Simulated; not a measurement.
NaP5: 23Na NMR of the central transition

Cell: a computed structure from the Materials Project (it need not be an observed phase).

Space group Pnma (No. 62); a = 10.9935, b = 6.5287, c = 7.0071 Å.

```csv
site,Wyckoff,site symmetry,x,y,z
Na,4c,.m.,0.4258,0.2500,0.0930
P5,8d,1,0.0823,0.0127,0.0922
P13,4c,.m.,0.1409,0.2500,0.6331
P17,4c,.m.,0.3108,0.2500,0.4797
P21,4c,.m.,0.6858,0.2500,0.5651
```

One atom of each set is listed.

Level of theory: DFT, r2SCAN, plane waves and PAW, scalar-relativistic, 500 eV cutoff, Γ-centred 3×5×5 k-points, Fermi–Dirac smearing 0.05 eV.

23Na has I = 3/2 and Q = 104.0 mb (Pyykkö 2018); at 18.8 T its Larmor frequency is ν₀ = 211.9 MHz. Only the quadrupole interaction is simulated: positions count from each site's isotropic chemical shift, and J coupling is left out, as are shift anisotropy and dipolar coupling, which fast spinning averages.

Simulated pattern of one Na site (fast magic-angle spinning, Gaussian broadening 0.05 kHz):

```
offset (kHz)  height
      -1.148       0
      -1.112       2
      -1.077       6
      -1.041       7
      -1.005       8
      -0.969       8
      -0.934       8
      -0.898       8
      -0.862       9
      -0.826       9
      -0.791      10
      -0.755      24
      -0.719      47
      -0.683      64
      -0.648      86
      -0.612      79
      -0.576      64
      -0.540      58
      -0.505      55
      -0.469      54
      -0.433      54
      -0.397      55
      -0.362      57
      -0.326      62
      -0.290      70
      -0.254      87
      -0.218     100
      -0.183      82
      -0.147      66
      -0.111      41
      -0.075       8
      -0.040       0
```

Question: Which |C_Q| and η does the pattern imply?

Answer: The pattern spans 0.999 kHz before broadening and its centre of gravity is at -0.443 kHz, which fixes P_Q; the places of the horns and steps fix η. That gives P_Q = 1.94 MHz, |C_Q| = 1.92 MHz and η = 0.20. The sign of C_Q can't be read from the pattern.

Time and hardware: the run behind this (24 atoms in its input) took 2.5 min on one thread of Arm Neoverse V2. Launch command: `dft run input.yaml --threads 1 --pin off --max-ram 2560MiB --backend cpu --events-out ev --progress --plain --runs-dir out`. The host was shared, so the time is rough. The program was a development build.
